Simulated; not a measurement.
Computed with DFT PBE, scalar-relativistic, plane waves, PAW. All cells share a 420 eV cutoff and Γ-centred k meshes spaced at most about 0.3 Å⁻¹ (about 0.25 or finer for metals, 2π included). Spin is collinear in cells that carry moments; the others ran without spin or lost their moments.

These are static total energies at zero pressure.

Compare these two cells of CoSi, each relaxed at this level.

A. (no moments)

```yaml
crystal:
  lattice:
    - [2.83854, 0.00000, 0.00000]
    - [0.00000, 2.83854, 0.00000]
    - [0.00000, 0.00000, 2.66348]
  atoms:
    - { symbol: Co, position: [0.50000, 0.50000, 0.00000] }
    - { symbol: Si, position: [0.00000, 0.00000, 0.50000] }
```

B. (parallel moments up to 0.2 μB)

```yaml
crystal:
  lattice:
    - [5.32539, 0.00000, 0.00000]
    - [0.00000, 2.91485, 0.00000]
    - [0.00000, 0.00000, 6.00551]
  atoms:
    - { symbol: Si, position: [0.31171, 0.75000, 0.05873] }
    - { symbol: Si, position: [0.18829, 0.25000, 0.55873] }
    - { symbol: Si, position: [0.68829, 0.25000, 0.94127] }
    - { symbol: Si, position: [0.81171, 0.75000, 0.44127] }
    - { symbol: Co, position: [0.99615, 0.75000, 0.80188] }
    - { symbol: Co, position: [0.50385, 0.25000, 0.30188] }
    - { symbol: Co, position: [0.00385, 0.25000, 0.19812] }
    - { symbol: Co, position: [0.49615, 0.75000, 0.69812] }
```

Question: Which is lower in energy, and by how much?

Answer: B is lower, by 134 meV/atom. A has the tetragonally distorted caesium chloride type, space group P4/mmm (No. 123), 10.7 Å³/atom and no gap on its mesh; B has the MnP type, space group Pnma (No. 62), 11.7 Å³/atom and no gap. Counting Si atoms around Co (those within 1.25 times the shortest such distance or 1.15 times the sum of covalent radii), A has Co 8 and B has Co 6. Their magnetic states differ too, which can make part of the margin. The lower one is the more open, so pressure narrows the difference. Both come from invented guesses. The lowest form computed isn't among them: it has the FeSi (B20) type, space group P2_13 (No. 198), 10.9 Å³/atom, is reached from a cell as deposited in COD and lies 81 meV/atom below the best shown.

A magnetic state wasn't ruled out in cells without spin, among them P4/mmm. Another magnetic order may lie lower. Cells relaxed within their symmetry can be saddle points. Some types were kept out of the candidates beforehand, so the set may lack a known form.

The preference for the MnP-type cell over the distorted caesium chloride type probably reflects directional Co 3d-Si 3p bonding. Its six Co-Si contacts are all shorter than the eight in the denser cell, so fewer but stronger bonds appear to outweigh the higher coordination. Openness itself is not what stabilises CoSi, since the still lower B20 form is clearly more compact than the MnP type. That form is the known structure of the compound, a semimetal in which hybridisation leaves few states near the Fermi level, which fits its place at the bottom of the ordering.

The MnP type is thus at best metastable against B20, and because it is also the bulkier of the two, moderate compression should not rescue it. The caesium chloride type is slightly denser than B20, so pressure should favour it eventually, as is known for FeSi. The small moments in the MnP-type cell say nothing about magnetism in ordinary CoSi, which is diamagnetic.
